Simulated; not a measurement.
# TaO2: freezing in a mode

The task, for TaO2: freeze in mode 16 at growing amplitude.

Method: DFT PBEsol, scalar-relativistic, plane waves, PAW.

1 further run of the same task is left out (set aside as unsound or not needed). Runs told in other sessions of the task aren't counted.

### Step 1. The starting structure

Symmetry: P4_2/mnm, No. 136, tetragonal system. Conventional cell: a = 4.951 Å, b = 4.951 Å, c = 2.851 Å, α = 90.00°, β = 90.00°, γ = 90.00°. Ta (site symmetry mmm) has 6 O at 2.01 to 2.07 Å in its first shell of neighbours. O (site symmetry m2m) has 3 Ta at 2.01 to 2.07 Å in its first shell of neighbours.

Structure file:

```
CELL_PARAMETERS angstrom
4.95094 0.00000 0.00000
0.00000 4.95094 0.00000
0.00000 0.00000 2.85082
ATOMIC_POSITIONS crystal
Ta 0.00000 0.00000 0.50000
Ta 0.50000 0.50000 0.00000
O 0.71344 0.28656 0.50000
O 0.28656 0.71344 0.50000
O 0.21344 0.21344 0.00000
O 0.78656 0.78656 0.00000
```

It goes back to an entry of the Materials Project, which need not be the stable form.

This cell was relaxed beforehand with the same method: volume 11.65 Å³/atom, gap on the mesh none (metal).

### Step 2. Zero of energy

The reference gives a free energy of -21862.0567 eV, pressure -0.02 GPa, largest force 0.007 eV/Å and gap on the mesh none (metal). It was computed beforehand with the settings of the runs below.

### Step 3. The scan: freezing in a mode

Mode 16 of the phonon run on this cell, counted from the lowest, is frozen in: each atom moves by x times its row below, so x is the largest displacement.

```
atom      ux      uy     uz
 Ta1   0.078   0.078  0.000
 Ta2   0.019   0.019  0.000
  O3   0.159   0.159  0.000
  O4   0.159   0.159  0.000
  O5  -0.707  -0.707  0.000
  O6  -0.707  -0.707  0.000
```

### Step 4. At x = -0.300 Å

input.yaml

```yaml
crystal:
  lattice:
    - [4.9509447767, 0.0, 0.0]
    - [0.0, 4.9509447767, 0.0]
    - [0.0, 0.0, 2.8508241395]
  atoms:
    - { symbol: Ta, position: [-0.0047485044, -0.0047485044, 0.5] }
    - { symbol: Ta, position: [0.4988765901, 0.4988765901, 0.0] }
    - { symbol: O, position: [0.7037947576, 0.2769227388, 0.5] }
    - { symbol: O, position: [0.2769227388, 0.7037947576, 0.5] }
    - { symbol: O, position: [0.2562827879, 0.2562827879, 0.0] }
    - { symbol: O, position: [0.8294107691, 0.8294107691, 0.0] }
basis:
  ecutwfc: 420
kpoints:
  mp_grid: { grid: [10, 10, 16] }
hamiltonian:
  xc: pbesol
scf:
  occupations: { method: gaussian, width: 0.15 }
output:
  forces: true
  stress: true
  eigenvalues: true
```

Launch:

```
$ dft run input.yaml --threads 2 --pin off --max-ram 5120MiB --backend cpu --events-out ev --progress --plain --runs-dir out
```

Output, shortened:

```text
Warning: RAYON_NUM_THREADS=2 ignored (pool sized by the plan → 2); use --threads N
[...]
Pseudopotentials: kind: paw
Pseudopotential: Ta, paw, valence charge 13, recommended cutoff 420 eV (normal), Ta.paw
Pseudopotential: O, paw, valence charge 6, recommended cutoff 420 eV (normal), O.paw
Functional definition: PBEsol
[...]
Crystal: 6 atoms, lattice volume = 69.879 Å³
Basis set: ecut = 420 eV, 1413 PW (Γ), exchange–correlation on 72×72×40 points (8 copies of the dense FFT grid, shifted against one another)
Bands: 31, of which v1, the nominal top of the filled ones, is band 25 counted from 1 (24 counted from 0)
Symmetry: 4 space group operations
Space group: Amm2 (ITA 38), of the structure as read, at distance tolerance 4.1e-5 Å
k-points: 279 of 1600 (time reversal used)
[...]
SCF iter   1: F=—  HF=-21859.765015 eV  |F-HF|=—  |Δ(HF+E_count)|=         —  Δρ=2.14e-2  dr2=3.24e-1  ethr=1.77e-3  ⟨swp⟩=5.4  Hψ=36737  notcnv=0
[...]
SCF iter   9: F=-21859.704457 eV  HF=-21859.704457 eV  |F-HF|=3.18e-8  |Δ(HF+E_count)|=   9.73e-8  Δρ=8.69e-6  dr2=4.99e-8  ethr=2.00e-10  ⟨swp⟩=9.0  Hψ=38072  notcnv=0
[...]
SCF converged after 9 iterations
Free energy (F): -21859.704457 eV
[...]
E sigma→0 (E₀):  -21859.684106 eV
Entropy (-TS):   -0.040701 eV (-6.784 meV/atom)
Fermi energy:    14.065460 eV
[...]
--- Forces (eV/Å), atoms counted from 1 ---
  atom   1  Ta     4.72286508     4.72286508     0.00000000
  atom   2  Ta     4.16390012     4.16390012     0.00000000
  atom   3  O      1.28459073     0.39818910     0.00000000
  atom   4  O      0.39818910     1.28459073     0.00000000
  atom   5  O     -6.42838020    -6.42838020     0.00000000
  atom   6  O     -4.14106406    -4.14106406     0.00000000
[...]
--- Stress (GPa, compression-positive) ---
       18.059889      15.663535       0.000000
       15.663535      18.059889       0.000000
        0.000000       0.000000      26.632024
  P = ⅓ Tr σ = 20.9173 GPa (209.173 kbar)
--- Band table (eV; the first three rows and the last of 279) ---
[...]
```

It took 8.2 s on 2 threads of AMD EPYC 9R45 (Zen 5), shared host; peak memory 0.73 GiB.

### Step 5. x = 0.225 Å

input.yaml

```yaml
crystal:
  lattice:
    - [4.9509447767, 0.0, 0.0]
    - [0.0, 4.9509447767, 0.0]
    - [0.0, 0.0, 2.8508241395]
  atoms:
    - { symbol: Ta, position: [0.0035613783, 0.0035613783, 0.5] }
    - { symbol: Ta, position: [0.5008425575, 0.5008425575, 0.0] }
    - { symbol: O, position: [0.7206669482, 0.2937949294, 0.5] }
    - { symbol: O, position: [0.2937949294, 0.7206669482, 0.5] }
    - { symbol: O, position: [0.1813009255, 0.1813009255, 0.0] }
    - { symbol: O, position: [0.7544289067, 0.7544289067, 0.0] }
basis:
  ecutwfc: 420
kpoints:
  mp_grid: { grid: [10, 10, 16] }
hamiltonian:
  xc: pbesol
scf:
  occupations: { method: gaussian, width: 0.15 }
output:
  forces: true
  stress: true
  eigenvalues: true
```

Launch:

```
$ dft run input.yaml --threads 2 --pin off --max-ram 5120MiB --backend cpu --events-out ev --progress --plain --runs-dir out
```

Output, shortened:

```text
[...]
SCF converged after 8 iterations
Free energy (F): -21860.774373 eV
[...]
E sigma→0 (E₀):  -21860.757129 eV
Entropy (-TS):   -0.034488 eV (-5.748 meV/atom)
Fermi energy:    13.879925 eV
[...]
--- Forces (eV/Å), atoms counted from 1 ---
  atom   1  Ta    -4.16744059    -4.16744059     0.00000000
  atom   2  Ta    -2.17438759    -2.17438759     0.00000000
  atom   3  O     -0.41088793    -0.94211384     0.00000000
  atom   4  O     -0.94211384    -0.41088793     0.00000000
  atom   5  O      3.61494554     3.61494554     0.00000000
  atom   6  O      4.07989966     4.07989966     0.00000000
[...]
--- Stress (GPa, compression-positive) ---
       10.598718       9.745930       0.000000
        9.745930      10.598718       0.000000
        0.000000       0.000000      14.426378
  P = ⅓ Tr σ = 11.8746 GPa (118.746 kbar)
--- Band table (eV; the first three rows and the last of 279) ---
[...]
```

Wall time 7.8 s (2 threads of AMD EPYC 9R45 (Zen 5), shared host); peak memory 0.73 GiB.

### Step 6. Point x = -0.150 Å

input.yaml

```yaml
crystal:
  lattice:
    - [4.9509447767, 0.0, 0.0]
    - [0.0, 4.9509447767, 0.0]
    - [0.0, 0.0, 2.8508241395]
  atoms:
    - { symbol: Ta, position: [-0.0023742522, -0.0023742522, 0.5] }
    - { symbol: Ta, position: [0.499438295, 0.499438295, 0.0] }
    - { symbol: O, position: [0.7086153835, 0.2817433647, 0.5] }
    - { symbol: O, position: [0.2817433647, 0.7086153835, 0.5] }
    - { symbol: O, position: [0.2348593987, 0.2348593987, 0.0] }
    - { symbol: O, position: [0.8079873799, 0.8079873799, 0.0] }
basis:
  ecutwfc: 420
kpoints:
  mp_grid: { grid: [10, 10, 16] }
hamiltonian:
  xc: pbesol
scf:
  occupations: { method: gaussian, width: 0.15 }
output:
  forces: true
  stress: true
  eigenvalues: true
```

Launch:

```
$ dft run input.yaml --threads 2 --pin off --max-ram 5120MiB --backend cpu --events-out ev --progress --plain --runs-dir out
```

Output, shortened:

```text
Warning: RAYON_NUM_THREADS=2 ignored (pool sized by the plan → 2); use --threads N
[...]
[... 4 set-up lines as earlier in the session ...]
[...]
Crystal: 6 atoms, lattice volume = 69.879 Å³
Basis set: ecut = 420 eV, 1413 PW (Γ), exchange–correlation on 72×72×40 points (8 copies of the dense FFT grid, shifted against one another)
Bands: 31, of which v1, the nominal top of the filled ones, is band 25 counted from 1 (24 counted from 0)
[... 2 set-up lines as earlier in the session ...]
k-points: 279 of 1600 (time reversal used)
[...]
SCF iter   1: F=—  HF=-21861.544155 eV  |F-HF|=—  |Δ(HF+E_count)|=         —  Δρ=1.74e-2  dr2=1.57e-1  ethr=1.77e-3  ⟨swp⟩=5.3  Hψ=36631  notcnv=0
[...]
SCF iter   8: F=-21861.506724 eV  HF=-21861.506724 eV  |F-HF|=1.70e-8  |Δ(HF+E_count)|=   1.01e-8  Δρ=6.28e-6  dr2=2.36e-8  ethr=2.00e-10  ⟨swp⟩=9.5  Hψ=33918  notcnv=0
[...]
SCF converged after 8 iterations
Free energy (F): -21861.506724 eV
[...]
E sigma→0 (E₀):  -21861.491753 eV
Entropy (-TS):   -0.029941 eV (-4.990 meV/atom)
Fermi energy:    13.791650 eV
[...]
--- Forces (eV/Å), atoms counted from 1 ---
  atom   1  Ta     2.84012278     2.84012278     0.00000000
  atom   2  Ta     0.99834794     0.99834794     0.00000000
  atom   3  O      0.59880337     0.35577411     0.00000000
  atom   4  O      0.35577411     0.59880337     0.00000000
  atom   5  O     -2.39313761    -2.39313761     0.00000000
  atom   6  O     -2.39986621    -2.39986621     0.00000000
[...]
--- Stress (GPa, compression-positive) ---
        4.786482       4.532539       0.000000
        4.532539       4.786482       0.000000
        0.000000       0.000000       6.201931
  P = ⅓ Tr σ = 5.2583 GPa (52.583 kbar)
--- Band table (eV; the first three rows and the last of 279) ---
[...]
```

It took 7.7 s on 2 threads of AMD EPYC 9R45 (Zen 5), shared host; peak memory 0.73 GiB.

### Step 7. At x = 0.075 Å

input.yaml

```yaml
crystal:
  lattice:
    - [4.9509447767, 0.0, 0.0]
    - [0.0, 4.9509447767, 0.0]
    - [0.0, 0.0, 2.8508241395]
  atoms:
    - { symbol: Ta, position: [0.0011871261, 0.0011871261, 0.5] }
    - { symbol: Ta, position: [0.5002808525, 0.5002808525, 0.0] }
    - { symbol: O, position: [0.7158463223, 0.2889743035, 0.5] }
    - { symbol: O, position: [0.2889743035, 0.7158463223, 0.5] }
    - { symbol: O, position: [0.2027243148, 0.2027243148, 0.0] }
    - { symbol: O, position: [0.775852296, 0.775852296, 0.0] }
basis:
  ecutwfc: 420
kpoints:
  mp_grid: { grid: [10, 10, 16] }
hamiltonian:
  xc: pbesol
scf:
  occupations: { method: gaussian, width: 0.15 }
output:
  forces: true
  stress: true
  eigenvalues: true
```

Launch:

```
$ dft run input.yaml --threads 2 --pin off --max-ram 5120MiB --backend cpu --events-out ev --progress --plain --runs-dir out
```

Output, shortened:

```text
[...]
SCF converged after 7 iterations
Free energy (F): -21861.922805 eV
[...]
E sigma→0 (E₀):  -21861.910008 eV
Entropy (-TS):   -0.025594 eV (-4.266 meV/atom)
Fermi energy:    13.745110 eV
[...]
--- Forces (eV/Å), atoms counted from 1 ---
  atom   1  Ta    -1.40780997    -1.40780997     0.00000000
  atom   2  Ta    -0.36972815    -0.36972815     0.00000000
  atom   3  O     -0.21969426    -0.27584836     0.00000000
  atom   4  O     -0.27584836    -0.21969426     0.00000000
  atom   5  O      1.14657386     1.14657386     0.00000000
  atom   6  O      1.12655894     1.12655894     0.00000000
[...]
--- Stress (GPa, compression-positive) ---
        1.162863       1.139094       0.000000
        1.139094       1.162863       0.000000
        0.000000       0.000000       1.555399
  P = ⅓ Tr σ = 1.2937 GPa (12.937 kbar)
--- Band table (eV; the first three rows and the last of 279) ---
[...]
```

Wall time 7.3 s (2 threads of AMD EPYC 9R45 (Zen 5), shared host); peak memory 0.73 GiB.

### Step 8. At x = 0.263 Å

input.yaml

```yaml
crystal:
  lattice:
    - [4.9509447767, 0.0, 0.0]
    - [0.0, 4.9509447767, 0.0]
    - [0.0, 0.0, 2.8508241395]
  atoms:
    - { symbol: Ta, position: [0.0041549413, 0.0041549413, 0.5] }
    - { symbol: Ta, position: [0.5009829837, 0.5009829837, 0.0] }
    - { symbol: O, position: [0.7218721047, 0.2950000859, 0.5] }
    - { symbol: O, position: [0.2950000859, 0.7218721047, 0.5] }
    - { symbol: O, position: [0.1759450782, 0.1759450782, 0.0] }
    - { symbol: O, position: [0.7490730594, 0.7490730594, 0.0] }
basis:
  ecutwfc: 420
kpoints:
  mp_grid: { grid: [10, 10, 16] }
hamiltonian:
  xc: pbesol
scf:
  occupations: { method: gaussian, width: 0.15 }
output:
  forces: true
  stress: true
  eigenvalues: true
```

Launch:

```
$ dft run input.yaml --threads 2 --pin off --max-ram 5120MiB --backend cpu --events-out ev --progress --plain --runs-dir out
```

Output, shortened:

```text
[...]
SCF converged after 9 iterations
Free energy (F): -21860.280012 eV
[...]
E sigma→0 (E₀):  -21860.260646 eV
Entropy (-TS):   -0.038732 eV (-6.455 meV/atom)
Fermi energy:    13.958488 eV
[...]
--- Forces (eV/Å), atoms counted from 1 ---
  atom   1  Ta    -4.59505472    -4.59505472     0.00000000
  atom   2  Ta    -3.05464117    -3.05464117     0.00000000
  atom   3  O     -0.40998273    -1.11464099     0.00000000
  atom   4  O     -1.11464099    -0.40998273     0.00000000
  atom   5  O      4.00346255     4.00346255     0.00000000
  atom   6  O      5.17077950     5.17077950     0.00000000
[...]
--- Stress (GPa, compression-positive) ---
       14.133613      12.660746       0.000000
       12.660746      14.133613       0.000000
        0.000000       0.000000      20.062288
  P = ⅓ Tr σ = 16.1098 GPa (161.098 kbar)
--- Band table (eV; the first three rows and the last of 279) ---
[...]
```

It took 8.3 s on 2 threads of AMD EPYC 9R45 (Zen 5), shared host; peak memory 0.73 GiB.

### Step 9. x = 0.188 Å

input.yaml

```yaml
crystal:
  lattice:
    - [4.9509447767, 0.0, 0.0]
    - [0.0, 4.9509447767, 0.0]
    - [0.0, 0.0, 2.8508241395]
  atoms:
    - { symbol: Ta, position: [0.0029678152, 0.0029678152, 0.5] }
    - { symbol: Ta, position: [0.5007021312, 0.5007021312, 0.0] }
    - { symbol: O, position: [0.7194617918, 0.292589773, 0.5] }
    - { symbol: O, position: [0.292589773, 0.7194617918, 0.5] }
    - { symbol: O, position: [0.1866567728, 0.1866567728, 0.0] }
    - { symbol: O, position: [0.759784754, 0.759784754, 0.0] }
basis:
  ecutwfc: 420
kpoints:
  mp_grid: { grid: [10, 10, 16] }
hamiltonian:
  xc: pbesol
scf:
  occupations: { method: gaussian, width: 0.15 }
output:
  forces: true
  stress: true
  eigenvalues: true
```

Launch:

```
$ dft run input.yaml --threads 2 --pin off --max-ram 5120MiB --backend cpu --events-out ev --progress --plain --runs-dir out
```

Output, shortened:

```text
Warning: RAYON_NUM_THREADS=2 ignored (pool sized by the plan → 2); use --threads N
[...]
[... 4 set-up lines as earlier in the session ...]
[...]
Crystal: 6 atoms, lattice volume = 69.879 Å³
Basis set: ecut = 420 eV, 1413 PW (Γ), exchange–correlation on 72×72×40 points (8 copies of the dense FFT grid, shifted against one another)
Bands: 31, of which v1, the nominal top of the filled ones, is band 25 counted from 1 (24 counted from 0)
[... 2 set-up lines as earlier in the session ...]
k-points: 279 of 1600 (time reversal used)
[...]
SCF iter   1: F=—  HF=-21861.220650 eV  |F-HF|=—  |Δ(HF+E_count)|=         —  Δρ=1.76e-2  dr2=1.62e-1  ethr=1.77e-3  ⟨swp⟩=5.3  Hψ=36636  notcnv=0
[...]
SCF iter   8: F=-21861.182719 eV  HF=-21861.182719 eV  |F-HF|=2.39e-8  |Δ(HF+E_count)|=   3.32e-8  Δρ=7.14e-6  dr2=3.37e-8  ethr=2.00e-10  ⟨swp⟩=9.5  Hψ=35471  notcnv=0
[...]
SCF converged after 8 iterations
Free energy (F): -21861.182719 eV
[...]
E sigma→0 (E₀):  -21861.166697 eV
Entropy (-TS):   -0.032045 eV (-5.341 meV/atom)
Fermi energy:    13.827434 eV
[...]
--- Forces (eV/Å), atoms counted from 1 ---
  atom   1  Ta    -3.53540949    -3.53540949     0.00000000
  atom   2  Ta    -1.49904505    -1.49904505     0.00000000
  atom   3  O     -0.39240408    -0.76927019     0.00000000
  atom   4  O     -0.76927019    -0.39240408     0.00000000
  atom   5  O      3.03562399     3.03562399     0.00000000
  atom   6  O      3.16050254     3.16050254     0.00000000
[...]
--- Stress (GPa, compression-positive) ---
        7.439210       6.967565       0.000000
        6.967565       7.439210       0.000000
        0.000000       0.000000       9.846896
  P = ⅓ Tr σ = 8.2418 GPa (82.418 kbar)
--- Band table (eV; the first three rows and the last of 279) ---
[...]
```

It took 7.8 s on 2 threads of AMD EPYC 9R45 (Zen 5), shared host; peak memory 0.73 GiB.

### Step 10. Point x = 0.113 Å

input.yaml

```yaml
crystal:
  lattice:
    - [4.9509447767, 0.0, 0.0]
    - [0.0, 4.9509447767, 0.0]
    - [0.0, 0.0, 2.8508241395]
  atoms:
    - { symbol: Ta, position: [0.0017806891, 0.0017806891, 0.5] }
    - { symbol: Ta, position: [0.5004212787, 0.5004212787, 0.0] }
    - { symbol: O, position: [0.7170514788, 0.29017946, 0.5] }
    - { symbol: O, position: [0.29017946, 0.7170514788, 0.5] }
    - { symbol: O, position: [0.1973684675, 0.1973684675, 0.0] }
    - { symbol: O, position: [0.7704964487, 0.7704964487, 0.0] }
basis:
  ecutwfc: 420
kpoints:
  mp_grid: { grid: [10, 10, 16] }
hamiltonian:
  xc: pbesol
scf:
  occupations: { method: gaussian, width: 0.15 }
output:
  forces: true
  stress: true
  eigenvalues: true
```

Launch:

```
$ dft run input.yaml --threads 2 --pin off --max-ram 5120MiB --backend cpu --events-out ev --progress --plain --runs-dir out
```

Output, shortened:

```text
Warning: RAYON_NUM_THREADS=2 ignored (pool sized by the plan → 2); use --threads N
[...]
[... 4 set-up lines as earlier in the session ...]
[...]
Crystal: 6 atoms, lattice volume = 69.879 Å³
Basis set: ecut = 420 eV, 1413 PW (Γ), exchange–correlation on 72×72×40 points (8 copies of the dense FFT grid, shifted against one another)
Bands: 31, of which v1, the nominal top of the filled ones, is band 25 counted from 1 (24 counted from 0)
[... 2 set-up lines as earlier in the session ...]
k-points: 279 of 1600 (time reversal used)
[...]
SCF iter   1: F=—  HF=-21861.789009 eV  |F-HF|=—  |Δ(HF+E_count)|=         —  Δρ=1.73e-2  dr2=1.55e-1  ethr=1.77e-3  ⟨swp⟩=5.3  Hψ=36598  notcnv=0
[...]
SCF iter   7: F=-21861.751829 eV  HF=-21861.751829 eV  |F-HF|=5.48e-8  |Δ(HF+E_count)|=   1.15e-7  Δρ=8.05e-6  dr2=7.42e-8  ethr=2.00e-10  ⟨swp⟩=7.7  Hψ=39861  notcnv=0
[...]
SCF converged after 7 iterations
Free energy (F): -21861.751829 eV
[...]
E sigma→0 (E₀):  -21861.738112 eV
Entropy (-TS):   -0.027434 eV (-4.572 meV/atom)
Fermi energy:    13.765400 eV
[...]
--- Forces (eV/Å), atoms counted from 1 ---
  atom   1  Ta    -2.12596178    -2.12596178     0.00000000
  atom   2  Ta    -0.63435441    -0.63435441     0.00000000
  atom   3  O     -0.29849350    -0.43366693     0.00000000
  atom   4  O     -0.43366693    -0.29849350     0.00000000
  atom   5  O      1.76302800     1.76302800     0.00000000
  atom   6  O      1.72954677     1.72954677     0.00000000
[...]
--- Stress (GPa, compression-positive) ---
        2.686162       2.563599       0.000000
        2.563599       2.686162       0.000000
        0.000000       0.000000       3.449494
  P = ⅓ Tr σ = 2.9406 GPa (29.406 kbar)
--- Band table (eV; the first three rows and the last of 279) ---
[...]
```

Wall time 7.5 s (2 threads of AMD EPYC 9R45 (Zen 5), shared host); peak memory 0.73 GiB.

### Step 11. Point x = 0.037 Å

input.yaml

```yaml
crystal:
  lattice:
    - [4.9509447767, 0.0, 0.0]
    - [0.0, 4.9509447767, 0.0]
    - [0.0, 0.0, 2.8508241395]
  atoms:
    - { symbol: Ta, position: [0.000593563, 0.000593563, 0.5] }
    - { symbol: Ta, position: [0.5001404262, 0.5001404262, 0.0] }
    - { symbol: O, position: [0.7146411659, 0.2877691471, 0.5] }
    - { symbol: O, position: [0.2877691471, 0.7146411659, 0.5] }
    - { symbol: O, position: [0.2080801621, 0.2080801621, 0.0] }
    - { symbol: O, position: [0.7812081433, 0.7812081433, 0.0] }
basis:
  ecutwfc: 420
kpoints:
  mp_grid: { grid: [10, 10, 16] }
hamiltonian:
  xc: pbesol
scf:
  occupations: { method: gaussian, width: 0.15 }
output:
  forces: true
  stress: true
  eigenvalues: true
```

Launch:

```
$ dft run input.yaml --threads 2 --pin off --max-ram 5120MiB --backend cpu --events-out ev --progress --plain --runs-dir out
```

Output, shortened:

```text
Warning: RAYON_NUM_THREADS=2 ignored (pool sized by the plan → 2); use --threads N
[...]
[... 4 set-up lines as earlier in the session ...]
[...]
Crystal: 6 atoms, lattice volume = 69.879 Å³
Basis set: ecut = 420 eV, 1413 PW (Γ), exchange–correlation on 72×72×40 points (8 copies of the dense FFT grid, shifted against one another)
Bands: 31, of which v1, the nominal top of the filled ones, is band 25 counted from 1 (24 counted from 0)
[... 2 set-up lines as earlier in the session ...]
k-points: 279 of 1600 (time reversal used)
[...]
SCF iter   1: F=—  HF=-21862.060355 eV  |F-HF|=—  |Δ(HF+E_count)|=         —  Δρ=1.72e-2  dr2=1.54e-1  ethr=1.77e-3  ⟨swp⟩=5.2  Hψ=36586  notcnv=0
[...]
SCF iter   7: F=-21862.023499 eV  HF=-21862.023499 eV  |F-HF|=3.30e-9  |Δ(HF+E_count)|=   1.69e-8  Δρ=3.38e-6  dr2=6.43e-9  ethr=2.00e-10  ⟨swp⟩=5.0  Hψ=29355  notcnv=0
[...]
SCF converged after 7 iterations
Free energy (F): -21862.023499 eV
[...]
E sigma→0 (E₀):  -21862.011135 eV
Entropy (-TS):   -0.024728 eV (-4.121 meV/atom)
Fermi energy:    13.731990 eV
[...]
--- Forces (eV/Å), atoms counted from 1 ---
  atom   1  Ta    -0.69896553    -0.69896553     0.00000000
  atom   2  Ta    -0.16924412    -0.16924412     0.00000000
  atom   3  O     -0.12123287    -0.12852451     0.00000000
  atom   4  O     -0.12852451    -0.12123287     0.00000000
  atom   5  O      0.55881779     0.55881779     0.00000000
  atom   6  O      0.55916736     0.55916736     0.00000000
[...]
--- Stress (GPa, compression-positive) ---
        0.242753       0.284421       0.000000
        0.284421       0.242753       0.000000
        0.000000       0.000000       0.447998
  P = ⅓ Tr σ = 0.3112 GPa (3.112 kbar)
--- Band table (eV; the first three rows and the last of 279) ---
[...]
```

Run time: 7.8 s. Hardware: 2 threads of AMD EPYC 9R45 (Zen 5), shared host; peak memory 0.73 GiB.

### Step 12. The scan collected

All points in order; energies are free energies above the reference cell:

```
 x (Å)  ΔE (meV/cell)  force along the mode (eV/Å)  pressure (GPa)
-0.300         2352.3                       16.378            20.9
-0.150          550.0                        7.564             5.3
 0.000            0.0                        0.000             0.0
 0.037           33.2                       -1.776             0.3
 0.075          133.9                       -3.607             1.3
 0.113          304.9                       -5.529             2.9
 0.188          874.0                       -9.742             8.2
 0.225         1282.3                      -12.047            11.9
 0.263         1776.7                      -14.293            16.1
```

Not run, since symmetry makes them alike: 0.300 repeats -0.300, -0.225 repeats 0.225, 0.150 repeats -0.150, -0.075 repeats 0.075. Energy, pressure and gap are the same there.

### Step 13. What came out

| quantity | value |
| --- | --- |
| harmonic wavenumber of the mode | 597 cm⁻¹ |
| the same from the force at an amplitude of 0.037 Å | 598 cm⁻¹ |

**Reading.** The force at the smallest amplitude gives 598 cm⁻¹ against 597 cm⁻¹ from the phonon run, so the curve is close to a parabola there. The undisturbed cell stays the lowest of the sampled points. The runs treat Ta without spin-orbit coupling.
